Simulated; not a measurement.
## NbSiAs: the effect of functional

NbSiAs:

```
Nb As Si
1.0
     3.49080    0.00000    0.00000
     0.00000    3.49080    0.00000
     0.00000    0.00000    7.89920
Nb As Si
2 2 2
Cartesian
  0.0000 1.7454 5.8786
  1.7454 0.0000 2.0206
  0.0000 1.7454 3.0673
  1.7454 0.0000 4.8319
  1.7454 1.7454 0.0000
  0.0000 0.0000 0.0000
```

Alike in all runs:

```yaml
Program: an electronic-structure code
Task: projected density of states
Potentials_or_basis: built-in PAW
k_mesh: 8 × 8 × 4
Occupations: fermi-dirac, width 0.05 eV
Spin: no spin polarisation
```

| functional | cutoff | pressure (GPa) | largest force (eV/Å) |
| --- | --- | --- | --- |
| LDA | 420 eV (not typed: the program's choice for these potentials) | ? | ? |
| PBEsol | 420 eV (not typed: the program's choice for these potentials) | -2.0 | 0.27 |
| r2SCAN | 500 eV (not typed: the program's choice for these potentials) | 1.5 | 0.22 |

Question: What does the run with functional LDA give?

Answer: Pressure -4.9 GPa; largest force 0.26 eV/Å.

Caveats: the PAW data sets come from PBE, with cores solved anew for the run's functional, which leaves a small shift of forces and pressure.

Run times: 3 timed runs behind this (inputs of 6 atoms) took 18 to 36 s of wall time each, on 2 threads of Arm Neoverse V1. Launch command: `dft run input.yaml --threads 2 --pin off --max-ram 5632MiB --backend cpu --events-out ev --progress --plain --runs-dir out`. The hosts were shared with other jobs. The program was a development build.
